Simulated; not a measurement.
Li3Bi (Fm-3m) from a database structure (r2SCAN geometry), in the program:

```xyz
4
Lattice="0.0000 3.3507 3.3507 3.3507 0.0000 3.3507 3.3507 3.3507 0.0000" Properties=species:S:1:pos:R:3 pbc="T T T"
Li    5.0260    5.0260    5.0260
Li    3.3507    3.3507    3.3507
Li    1.6753    1.6753    1.6753
Bi    0.0000    0.0000    0.0000
```

G0W0@r2SCAN with 557 empty bands, a screening cutoff of 220 eV and a 4×4×4 mesh (PAW, contour deformation) gives 1.101 eV over the mesh points, from an r2SCAN gap of 0.764 eV; it sums over 569 bands with 537 plane waves in the screening and a wave cutoff of 500 eV. G0W0 values are finite-basis, finite-mesh values. No spin polarisation and no zero-point or thermal motion.

Question: Another run gave a Kohn-Sham gap of 0.764 eV and a G0W0 gap of 1.119 eV, summing over 1036 bands with 893 plane waves in the screening and a wave cutoff of 500 eV. What was changed?

Answer: Empty bands 1024, screening cutoff 300 eV. The counts of bands and plane waves show that both rose or fell; the cutoff follows only within a few eV.

Question: Estimate the gap with empty bands 224, screening cutoff 120 eV.

Answer: 1.041 eV (-0.060 eV), from a Kohn-Sham gap of 0.764 eV.

Question: Estimate the gap with potentials of the kind norm-conserving, with them a wave cutoff of 1034 eV.

Answer: 1.136 eV (+0.035 eV), from a Kohn-Sham gap of 0.763 eV.

Question: Estimate the gap with starting point PBE0, with them a wave cutoff of 420 eV.

Answer: 1.289 eV (+0.188 eV), from a Kohn-Sham gap of 1.429 eV.

Spin-orbit coupling is left out; in compounds of Pb, Bi, Tl or Hg it can lower a gap by up to about 1 eV, split its edges or invert the bands.

The program warns that the k mesh is coarse for exact exchange in some of these runs, so their gaps aren't converged.

Run times: 5 timed runs behind this (inputs of 4 atoms) needed 5.5 to 34 s of wall time each (median 14 s), on one NVIDIA H100 GPU, with 2 threads of AMD EPYC 7R13 (Zen 3). The hosts were shared, so the times are rough. The program was a development build.
